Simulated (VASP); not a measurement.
The system is Al2O3.

```
Al O
1.0
     2.39880    1.38495    4.46271
    -2.39880    1.38495    4.46271
     0.00000   -2.76990    4.46271
Al O
4 6
Direct
  0.69320 0.69320 0.69320
  0.30680 0.30680 0.30680
  0.50000 0.50000 0.50000
  0.00000 0.00000 0.00000
  0.10797 0.39604 0.72036
  0.27964 0.89203 0.60396
  0.60396 0.27964 0.89203
  0.39604 0.72036 0.10797
  0.72036 0.10797 0.39604
  0.89203 0.60396 0.27964
```

Measurements of this composition are mostly on another form, of space group No. 167.

| Quantity | Value |
| --- | --- |
| Program | VASP 6.6.1 |
| Task | relaxation of cell and atoms |
| Functional | RPBE |
| Dispersion | D3(BJ) |
| Potentials or basis | VASP PAW PBE potentials, release 64 (Al, O) |
| Cutoff | 600 eV |
| k mesh | 7 × 7 × 7 |
| Occupations | fermi-dirac, width 0.05 eV |
| Spin | no spin polarisation |

At the start: pressure -6.2 GPa; volume 8.90 Å³/atom.

**Question.** Where does the relaxation end?

**Answer.** Over 10 steps the energy falls by 8.9 meV/atom and the volume is 8.57 Å³/atom (-3.6 %); space group R-3 (No. 148, to 0.05 Å).

The path:
```csv
step,energy change (eV),largest force (eV/Å),pressure (GPa),volume (Å³)
1,0.0000,0.3109,-6.18,88.96
2,-0.0535,0.3344,4.74,84.61
3,-0.0699,0.3247,0.97,85.99
4,-0.0861,0.1267,-0.15,85.87
5,-0.0861,0.1234,-0.12,85.88
6,-0.0883,0.0658,-0.02,85.79
7,-0.0883,0.0670,-0.02,85.79
8,-0.0890,0.0281,-0.01,85.76
9,-0.0891,0.0243,-0.01,85.74
10,-0.0892,0.0044,0.00,85.73
```

Final structure:
```
Al O
1.0
     2.37282    1.36995    4.39577
    -2.37282    1.36995    4.39577
     0.00000   -2.73990    4.39577
Al O
4 6
Direct
  0.69456 0.69456 0.69456
  0.30544 0.30544 0.30544
  0.50000 0.50000 0.50000
  0.00000 0.00000 0.00000
  0.10830 0.39587 0.72553
  0.27447 0.89170 0.60413
  0.60413 0.27447 0.89170
  0.39587 0.72553 0.10830
  0.72553 0.10830 0.39587
  0.89170 0.60413 0.27447
```

Caveat: the PAW data sets were made with another functional, which shifts forces and pressure a little.

Time and hardware: the RPBE+D3(BJ) cell relaxation behind this (10 atoms in its input) took 11 min on one MPI rank of AMD EPYC 9R45 (Zen 5). Command: `mpirun -np 1 vasp_std > vasp.out`. The host was shared, so the time is rough.
